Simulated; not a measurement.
KInTe2, single run

Launch command:

```bash
dft run input.yaml --threads 1 --pin off --max-ram 2560MiB --backend cpu --events-out ev --progress --plain --runs-dir out
```

The input file (plane waves):

```yaml
crystal:
  lattice:
    - [-4.303662, 4.303662, 3.659965]
    - [4.303662, -4.303662, 3.659965]
    - [4.303662, 4.303662, -3.659965]
  atoms:
    - { symbol: K, position: [0.25, 0.25, 0.0] }
    - { symbol: K, position: [0.75, 0.75, 0.0] }
    - { symbol: In, position: [0.75, 0.25, 0.5] }
    - { symbol: In, position: [0.25, 0.75, 0.5] }
    - { symbol: Te, position: [0.17544, 0.32456, 0.5] }
    - { symbol: Te, position: [0.32456, 0.82456, 0.14912] }
    - { symbol: Te, position: [0.82456, 0.67544, 0.5] }
    - { symbol: Te, position: [0.67544, 0.17544, 0.85088] }
  symmetry: { tolerance: 0.0003 }
kpoints:
  mp_grid: { grid: [3, 3, 3], shift: [0, 0, 0] }
magnetization:
  spin_polarized: false
scf:
  occupations: { method: fermi_dirac, width: 0.0121 }
  lower_state_search: standard
hamiltonian:
  pseudopotentials: { kind: paw }
  xc: r2scan
basis:
  ecutwfc: 500
output:
  forces: true
  stress: true
  eigenvalues: true
```

Origin of the cell: a database entry, scaled a little.

Output (shortened):

```
Pseudopotentials: kind: paw
Pseudopotential: K, paw, valence charge 9, recommended cutoff 500 eV (meta_gga), K.paw
Pseudopotential: In, paw, valence charge 13, recommended cutoff 500 eV (meta_gga), In.paw
Pseudopotential: Te, paw, valence charge 16, recommended cutoff 500 eV (meta_gga), Te.paw
Functional definition: r2SCAN
  exchange = r2scan_x(k0 = k0, k1 = k1, a1 = a1)
  correlation = r2scan_c
Crystal: 8 atoms, lattice volume = 271.152 Å³
Basis set: ecut = 500 eV, 6837 PW (Γ), exchange–correlation on 216×216×216 points (64 copies of the dense FFT grid, shifted against one another)
Bands: 65, of which v1, the nominal top of the filled ones, is band 54 counted from 1 (53 counted from 0)
Symmetry: 16 space group operations
[… 11 lines left out …]
Initial density: superposition of atomic densities (neutral atoms: chi_scale 0, normalization atom), corrected by the library's trained network
Functional: x = r2scan, c = r2scan; τ floored in thin density (d = 2e-4 eV/Å³)
SCF iter   1: F=-42294.989944 eV  HF=-42294.958581 eV  Δρ=4.68e-3  dr2=4.30e-2  dr2_τ=1.45e-2  defer=3
SCF iter   2: F=-42294.997004 eV  HF=-42294.998398 eV  Δρ=2.16e-3  dr2=1.03e-2  dr2_τ=2.48e-4  defer=24
SCF iter   3: F=-42294.998673 eV  HF=-42294.998727 eV  Δρ=4.49e-4  dr2=4.34e-4  dr2_τ=2.89e-5  defer=12
SCF iter   4: F=-42294.998813 eV  HF=-42294.998787 eV  Δρ=1.45e-4  dr2=4.34e-5  dr2_τ=1.69e-6  defer=12
SCF iter   5: F=-42294.998769 eV  HF=-42294.998767 eV  Δρ=3.84e-5  dr2=4.27e-6  dr2_τ=1.05e-7  defer=12
SCF iter   6: F=-42294.998770 eV  HF=-42294.998770 eV  Δρ=9.52e-6  dr2=2.65e-7  dr2_τ=1.20e-8  defer=12
SCF iter   7: F=-42294.998770 eV  HF=-42294.998770 eV  Δρ=2.46e-6  dr2=1.45e-8  dr2_τ=8.84e-10
SCF 1 converged in 7 iterations: F = -42294.998770 eV  dr2 = 1.45e-8
SCF converged after 7 iterations
Free energy (F): -42294.998770 eV
Harris-Foulkes:  -42294.998770 eV  (|F-HF|=1.04e-8)
Internal energy: -42294.998770 eV  (E = F + TS)
E sigma→0 (E₀):  -42294.998770 eV
Fermi energy:    7.177542 eV
--- Per-component energies (eV) ---
  E_band       = -1496.640284
  E_kinetic    = 1716.927652
  E_local      = -9556.229754  (includes V_loc(G=0)·N_el)
  E_nonlocal   = -478.451796
  E_hartree    = 5018.712819
  E_xc         = -1131.064251
  E_vxc        = -1032.629658  (∫ρ·V_xc dr)
  E_paw        = -28694.006449  (= ΣΔE_a)
  E_vpaw       = -2247.627371  (= ΣTr[D̂ρ^β])
  E_aug_tail   = -0.000140  (compensation charges beyond the density's cutoff)
  E_vtau       = 63.939837  (kinetic-family band-sum trace: ∫τ·v_τ [+ j·A + Jᵃ·Aᵃ] dr)
  E_ewald      = -9173.564994
  E_core_change = 2.678143  (= ΣΔE_core)
  E_smearing   = -0.000000  (= −TS)
  Σ components = -42294.998770   (vs F -42294.998770, Δ=0.00e0)
--- Forces (eV/Å), atoms counted from 1 ---
  atom   1  K      0.000000     0.000000     0.000000
  atom   2  K     -0.000000     0.000000     0.000000
  atom   3  In     0.000000     0.000000     0.000000
  atom   4  In    -0.000000     0.000000     0.000000
  atom   5  Te    -0.084443     0.084443     0.000000
  atom   6  Te    -0.084443    -0.084443     0.000000
  atom   7  Te     0.084443    -0.084443     0.000000
  atom   8  Te     0.084443     0.084443     0.000000
  max |Σ_I F_I| component: 2.78e-17 eV/Å
--- Stress (GPa, compression-positive) ---
        1.018208       0.000000      -0.000000
        0.000000       1.018208       0.000000
       -0.000000      -0.000000       1.137779
  P = ⅓ Tr σ = 1.0581 GPa (10.581 kbar)
```

Caveats: no spin-orbit coupling, though heavy elements are present.

The run took 20 s on 1 thread of Arm Neoverse V2, with other jobs on the host, peak memory 1.2 GiB, from the program's own first density.
